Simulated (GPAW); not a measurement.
# MnNi3 (Pm-3m) in GPAW: equation of state with r2SCAN

Aim: the equation of state of MnNi3 with r2SCAN.

Everything below comes from runs of GPAW 26.7.0. Logs are shortened: lines on timing, memory, paths and dates and some standing lists are left out, and cuts for length are marked. The log counts tension as positive stress, the text compression.

### 1 Starting point

Symmetry: Pm-3m, No. 221, cubic system. The conventional cell has a = 3.593 Å, b = 3.593 Å, c = 3.593 Å, α = 90.00°, β = 90.00°, γ = 90.00°. Around Ni (site symmetry 4/mmm) lie 8 Ni at 2.54 Å and 4 Mn at 2.54 Å. Mn (site symmetry m-3m) is surrounded by 12 Ni at 2.54 Å.

### 2 Equation of state, r2SCAN, collinear spin, ferromagnetic start

run.py reads:

```python
from ase import Atoms
from ase.eos import EquationOfState
from ase.io import Trajectory
from ase.units import GPa
from gpaw import GPAW, PW

atoms = Atoms(['Ni', 'Ni', 'Ni', 'Mn'],
              cell=[[3.593, 0.0, 0.0],
                    [0.0, 3.593, 0.0],
                    [0.0, 0.0, 3.593]],
              scaled_positions=[[0.5, 0.5, 0.0],
                                [0.5, 0.0, 0.5],
                                [0.0, 0.5, 0.5],
                                [0.0, 0.0, 0.0]],
              pbc=True)
atoms.set_initial_magnetic_moments([1.0, 1.0, 1.0, 4.0])

traj = Trajectory('eos.traj', 'w')
volumes, energies = [], []
for x in [0.94, 0.96, 0.98, 1.0, 1.02, 1.04, 1.06]:
    a = atoms.copy()
    a.set_cell(atoms.cell * x**(1 / 3), scale_atoms=True)
    calc = GPAW(mode=PW(600),
                xc='MGGA_X_R2SCAN+MGGA_C_R2SCAN',
                kpts={'size': (6, 6, 6), 'gamma': True},
                occupations={'name': 'fermi-dirac', 'width': 0.05},
                nbands=54,
                convergence={'density': 1e-05, 'energy': 1e-05},
                maxiter=150,
                txt=f'eos-{x:.2f}.txt')
    a.calc = calc
    energies.append(a.get_potential_energy(force_consistent=True))
    volumes.append(a.get_volume())
    p = -a.get_stress()[:3].mean() / GPa
    calc.write(f'eos-{x:.2f}.gpw')
    traj.write(a)
    print(f'{x:.2f} {volumes[-1]:10.4f} A^3 {energies[-1]:14.6f} eV {p:9.3f} GPa', flush=True)

v0, e0, B = EquationOfState(volumes, energies, eos='birchmurnaghan').fit()
print(f'V0 = {v0:.4f} A^3, E0 = {e0:.6f} eV, B0 = {B / GPa:.2f} GPa')
```

Potentials or basis: GPAW PAW data sets (gpaw-data 1.2.1), pw.

Started as:

```bash
$ OMP_NUM_THREADS=1 python run.py
```

What it wrote:

```text
__  _  _
 | _ |_)|_||  |
 |__||  | ||/\| - 26.7.0

Input parameters:
  mode=PW(ecut=600.0),
  convergence={'density': 1e-05, 'energy': 1e-05},
  kpts=MonkhorstPack(size=(6, 6, 6), gamma=True),
  maxiter=150,
  nbands=54,
  occupations=Occupations(name='fermi-dirac', width=0.05),
  xc=XC(name='MGGA_X_R2SCAN+MGGA_C_R2SCAN')

Diagonalizing LCAO Hamiltonian
Converting LCAO to pw mode
   .--------.
  /|        |
 * |        |
 |Ni        |
 | .--Ni----.
 |/    Ni  /
 Mn-------*

Atoms  # Å, Bohr magnetons
|   | symbol |        x |        y |        z |    initial magnetic moments |
|---|--------|----------|----------|----------|-----------------------------|
| 0 |     Ni | 1.772220 | 1.772220 | 0.000000 | ( 0.0000,  0.0000,  1.0000) |
| 1 |     Ni | 1.772220 | 0.000000 | 1.772220 | ( 0.0000,  0.0000,  1.0000) |
| 2 |     Ni | 0.000000 | 1.772220 | 1.772220 | ( 0.0000,  0.0000,  1.0000) |
| 3 |     Mn | 0.000000 | 0.000000 | 0.000000 | ( 0.0000,  0.0000,  4.0000) |

Unit cell  # Å
| periodic |        x |        y |        z |  lengths |    angles |
|----------|----------|----------|----------|----------|-----------|
|      yes | 3.544440 | 0.000000 | 0.000000 | 3.544440 | 90.000000 |
|      yes | 0.000000 | 3.544440 | 0.000000 | 3.544440 | 90.000000 |
|      yes | 0.000000 | 0.000000 | 3.544440 | 3.544440 | 90.000000 |

Number of symmetries: 48
Symmetry operations  # r_c * U_cc + t_c -> r_c
|    | kind |            matrix            |
|----|------|------------------------------|
|  0 |  E   |  1, 0, 0,  0, 1, 0,  0, 0, 1 |
|  1 |  σ   |  1, 0, 0,  0, 1, 0,  0, 0,-1 |
|  2 |  σ   |  1, 0, 0,  0, 0, 1,  0, 1, 0 |
|  3 |  C4  |  1, 0, 0,  0, 0, 1,  0,-1, 0 |
|  4 |  C4  |  1, 0, 0,  0, 0,-1,  0, 1, 0 |
|  5 |  σ   |  1, 0, 0,  0, 0,-1,  0,-1, 0 |
|  6 |  σ   |  1, 0, 0,  0,-1, 0,  0, 0, 1 |
|  7 |  C2  |  1, 0, 0,  0,-1, 0,  0, 0,-1 |
|  8 |  σ   |  0, 1, 0,  1, 0, 0,  0, 0, 1 |
|  9 |  C2  |  0, 1, 0,  1, 0, 0,  0, 0,-1 |
| 10 |  C3  |  0, 1, 0,  0, 0, 1,  1, 0, 0 |
| 11 |  S6  |  0, 1, 0,  0, 0, 1, -1, 0, 0 |
| 12 |  S6  |  0, 1, 0,  0, 0,-1,  1, 0, 0 |
| 13 |  C3  |  0, 1, 0,  0, 0,-1, -1, 0, 0 |
| 14 |  C4  |  0, 1, 0, -1, 0, 0,  0, 0, 1 |
| 15 |  S4  |  0, 1, 0, -1, 0, 0,  0, 0,-1 |
| 16 |  C3  |  0, 0, 1,  1, 0, 0,  0, 1, 0 |
| 17 |  S6  |  0, 0, 1,  1, 0, 0,  0,-1, 0 |
| 18 |  σ   |  0, 0, 1,  0, 1, 0,  1, 0, 0 |
| 19 |  C4  |  0, 0, 1,  0, 1, 0, -1, 0, 0 |
| 20 |  C2  |  0, 0, 1,  0,-1, 0,  1, 0, 0 |
| 21 |  S4  |  0, 0, 1,  0,-1, 0, -1, 0, 0 |
| 22 |  S6  |  0, 0, 1, -1, 0, 0,  0, 1, 0 |
| 23 |  C3  |  0, 0, 1, -1, 0, 0,  0,-1, 0 |
| 24 |  S6  |  0, 0,-1,  1, 0, 0,  0, 1, 0 |
| 25 |  C3  |  0, 0,-1,  1, 0, 0,  0,-1, 0 |
| 26 |  C4  |  0, 0,-1,  0, 1, 0,  1, 0, 0 |
| 27 |  σ   |  0, 0,-1,  0, 1, 0, -1, 0, 0 |
| 28 |  S4  |  0, 0,-1,  0,-1, 0,  1, 0, 0 |
| 29 |  C2  |  0, 0,-1,  0,-1, 0, -1, 0, 0 |
| 30 |  C3  |  0, 0,-1, -1, 0, 0,  0, 1, 0 |
| 31 |  S6  |  0, 0,-1, -1, 0, 0,  0,-1, 0 |
| 32 |  C4  |  0,-1, 0,  1, 0, 0,  0, 0, 1 |
| 33 |  S4  |  0,-1, 0,  1, 0, 0,  0, 0,-1 |
| 34 |  S6  |  0,-1, 0,  0, 0, 1,  1, 0, 0 |
| 35 |  C3  |  0,-1, 0,  0, 0, 1, -1, 0, 0 |
| 36 |  C3  |  0,-1, 0,  0, 0,-1,  1, 0, 0 |
| 37 |  S6  |  0,-1, 0,  0, 0,-1, -1, 0, 0 |
| 38 |  σ   |  0,-1, 0, -1, 0, 0,  0, 0, 1 |
| 39 |  C2  |  0,-1, 0, -1, 0, 0,  0, 0,-1 |
| 40 |  σ   | -1, 0, 0,  0, 1, 0,  0, 0, 1 |
| 41 |  C2  | -1, 0, 0,  0, 1, 0,  0, 0,-1 |
| 42 |  C2  | -1, 0, 0,  0, 0, 1,  0, 1, 0 |
| 43 |  S4  | -1, 0, 0,  0, 0, 1,  0,-1, 0 |
| 44 |  S4  | -1, 0, 0,  0, 0,-1,  0, 1, 0 |
| 45 |  C2  | -1, 0, 0,  0, 0,-1,  0,-1, 0 |
| 46 |  C2  | -1, 0, 0,  0,-1, 0,  0, 0, 1 |
| 47 |  i   | -1, 0, 0,  0,-1, 0,  0, 0,-1 |

BZ-sampling:
  Number of BZ points: 216
  Number of IBZ points: 20

  Monkhorst-Pack size: [6, 6, 6]
  Monkhorst-Pack shift: [0.08333333333333333, 0.08333333333333333, 0.08333333333333333]

K-points  # in reciprocal-cell coordinates
|     |                                coordinates |     weight |
|-----|--------------------------------------------|------------|
|   0 | (  0.00000000,   0.00000000,   0.00000000) | 0.00462963 |
|   1 | (  0.16666667,   0.00000000,   0.00000000) | 0.02777778 |
|   2 | (  0.16666667,   0.16666667,   0.00000000) | 0.05555556 |
|   3 | (  0.16666667,   0.16666667,   0.16666667) | 0.03703704 |
|   4 | (  0.33333333,   0.00000000,   0.00000000) | 0.02777778 |
|   5 | (  0.33333333,   0.16666667,   0.00000000) | 0.11111111 |
|   6 | (  0.33333333,   0.16666667,   0.16666667) | 0.11111111 |
|   7 | (  0.33333333,   0.33333333,   0.00000000) | 0.05555556 |
|   8 | (  0.33333333,   0.33333333,   0.16666667) | 0.11111111 |
|   9 | (  0.33333333,   0.33333333,   0.33333333) | 0.03703704 |
| ... |                                            |            |
|  19 | (  0.50000000,   0.50000000,   0.50000000) | 0.00462963 |

Plane wave coefficients: 1503
Cutoff: 600.0 eV

Spin-components: 2 (collinear spins)
Bands:           54
Projectors:      24
Spin-degeneracy: 1
Datatype:        complex128

Parallelization:
  kpt:    1
  domain: 1
  band:   1

Density:
  Valence electrons: 63.0
  Components: 2
  Grid points: [21 21 21]
  Charge: 0.0  # |e|

Potential:
  Grid points: [21 21 21]

species:
  Ni:
    name:    Nickel
    Z:       28.0
    valence: 16
    core:    12
    charge:  0.0  # [|e|]
    compensation charges:
      type: gauss
      rc: 0.36  # [Å]
      lmax: 2
    cutoffs:
      filter: 2.14  # [Å]
      core: 1.98  # [Å]
    projectors
    | kind |    occ | energy [eV] | rcut [Å] |
    |------|--------|-------------|----------|
    |   4s |  2.000 |      -5.642 |    1.164 |
    |   3p |  6.000 |     -71.394 |    1.207 |
    |   4p |  0.000 |      -1.226 |    1.207 |
    |   3d |  8.000 |      -8.875 |    1.138 |
    |    s |        |      21.570 |    1.164 |
    |    d |        |      18.337 |    1.138 |

    Using partial waves for Ni as LCAO basis

  Mn:
    name:    Manganese
    Z:       25.0
    valence: 15
    core:    10
    charge:  0.0  # [|e|]
    compensation charges:
      type: gauss
      rc: 0.38  # [Å]
      lmax: 2
    cutoffs:
      filter: 2.14  # [Å]
      core: 0.86  # [Å]
    projectors
    | kind |    occ | energy [eV] | rcut [Å] |
    |------|--------|-------------|----------|
    |   3s |  2.000 |     -85.859 |    1.275 |
    |   4s |  2.000 |      -5.106 |    1.275 |
    |   3p |  6.000 |     -54.597 |    1.281 |
    |   4p |  0.000 |      -1.371 |    1.281 |
    |   3d |  5.000 |      -6.771 |    1.138 |
    |    d |        |      20.441 |    1.138 |

    Using partial waves for Mn as LCAO basis

Reference energy: -155618.083415  # eV

eigensolver:
  PPCG
  Converge bands: occupied
  niter=2

density mixing:
  MSR1-Mixer
  Pratt-step length: 0.05
  Maximum mixing coefficient: 0.75
  Old densities: 10
  SVD Regularization: 0.005
  Good broyden scale: 1.0
  Trust region scale: 1.0
  Backstep threshold: 4.0
  History deletion threshold: 6.0
  Fourier metric: weight=20.0, sigma=0.015

occupation numbers:
  Fermi-Dirac:
    width: 0.0500  # eV

poisson solver:
  ecut: 4800.0  # eV

xc functional:
  name: MGGA_X_R2SCAN+MGGA_C_R2SCAN with 2 nearest neighbor stencil

convergence criteria:
- Maximum integral of absolute [dens]ity change: 1e-05 electrons / valence electron
- Maximum [total energy] change in last 3 cyles: 1e-05 eV / valence electron
- Maximum integral of absolute [eigenst]ate change: 4e-08 eV^2 / valence electron
maximum number of iterations: 150

SCF iterations
|iter     | |      energy | eigst |  dens |  magmom |
|---------|-|-------------|-------|-------|---------|
|iter:   1| |  -59.388556 | +0.54 |       |  +7.0087|
|iter:   2| |  -53.347294 | -1.21 | -1.30 |  +6.9408|
|iter:   3| |  -53.442308 | -2.62 | -1.42 |  +6.7431|
|iter:   4| |  -53.696080 | -2.93 | -1.59 |  +6.4439|
|iter:   5| |  -53.939090 | -2.76 | -1.71 |  +6.0118|
|iter:   6| |  -54.042308 | -2.67 | -2.01 |  +5.6432|
|iter:   7| |  -54.059521 | -3.16 | -2.29 |  +5.5934|
|iter:   8| |  -54.064144 | -3.81 | -2.43 |  +5.6810|
|iter:   9| |  -54.064698 | -3.86 | -2.77 |  +5.6516|
|iter:  10| |  -54.065327 | -4.69 | -3.13 |  +5.6680|
|iter:  11| |  -54.065388 | -5.38 | -3.43 |  +5.6775|
|iter:  12| |  -54.065401c| -6.68 | -3.95 |  +5.6783|
|iter:  13| |  -54.065400c| -7.18 | -4.39 |  +5.6776|
|iter:  14| |  -54.065402c| -7.90c| -4.76 |  +5.6775|
|iter:  15| |  -54.065402c| -7.73c| -5.05c|  +5.6778|

Converged in 15 steps
Energy contributions relative to reference atoms: (reference = -155618.083415)

Energy contributions:
  Kinetic:          58.484731
  Coulomb:         -47.822127
  Zero:              0.405935
  External:          0.000000
  Xc:              -65.125762
  Entropy:          -0.016359
  Spinorbit:         0.000000
  ----------------------------
  Free energy:     -54.073582
  Extrapolated:    -54.065402

dipole moment: (-15.225866, -15.225866, -15.225866)  # |e|*Ang

Total magnetic moment: (0.000000, 0.000000, 5.677793)

Local magnetic moments
|        x |        y |        z |
|----------|----------|----------|
| 0.000000 | 0.000000 | 0.789371 |  # Ni   0
| 0.000000 | 0.000000 | 0.789371 |  # Ni   1
| 0.000000 | 0.000000 | 0.789371 |  # Ni   2
| 0.000000 | 0.000000 | 3.511353 |  # Mn   3

Fermi level: 8.651
Eigenvalues  # (at kpt = [0.000, 0.000, 0.000])
| band index |      eig [eV] | occ [0-1] |      eig [eV] | occ [0-1] |
|------------|---------------|-----------|---------------|-----------|
|          0 |       -75.289 |     1.000 |       -70.189 |     1.000 |
|        ... |               |           |               |           |
|         22 |         5.923 |     1.000 |         7.429 |     1.000 |
|         23 |         7.140 |     1.000 |         8.175 |     1.000 |
|         24 |         7.140 |     1.000 |         8.175 |     1.000 |
|         25 |         7.602 |     1.000 |         9.204 |     0.000 |
|         26 |         7.747 |     1.000 |         9.639 |     0.000 |
|         27 |         7.747 |     1.000 |         9.639 |     0.000 |
|         28 |         7.747 |     1.000 |         9.639 |     0.000 |
|         29 |         8.114 |     1.000 |        10.947 |     0.000 |
|         30 |         8.114 |     1.000 |        10.947 |     0.000 |
|         31 |         8.526 |     0.925 |        10.947 |     0.000 |
|         32 |         8.526 |     0.925 |        11.503 |     0.000 |
|         33 |         8.526 |     0.925 |        11.503 |     0.000 |
|         34 |        11.236 |     0.000 |        12.158 |     0.000 |
|         35 |        11.236 |     0.000 |        12.158 |     0.000 |
|         36 |        11.236 |     0.000 |        12.158 |     0.000 |
|        ... |               |           |               |           |
|         53 |        36.819 |     0.000 |        37.385 |     0.000 |

No gap
No difference between direct/indirect transitions

Stress tensor  # eV/Ang^3
|         x |         y |         z |
|-----------|-----------|-----------|
| -0.023665 |  0.000000 |  0.000000 |
|  0.000000 | -0.023665 |  0.000000 |
|  0.000000 |  0.000000 | -0.023665 |

# Writing to eos-0.96.gpw (mode='')
```

It took 26 min on 1 thread of Arm Neoverse V2, shared host; peak memory 1.1 GiB.

Results:

| Quantity | Value |
| --- | --- |
| Equilibrium volume | 11.36 Å³/atom (rough: see the caveat) |
| Bulk modulus | 184 GPa (rough) |

Energy against volume, from the lowest point:
```csv
volume (Å³/atom),energy (meV/atom)
10.900,11.32
11.132,2.63
11.364,0.00
11.596,2.77
11.828,10.42
12.060,22.49
12.292,38.53
```

Caveat: the stock nickel data set gives pressures a few GPa off other programs; the PAW data sets were made with another functional, which shifts forces and pressure a little.
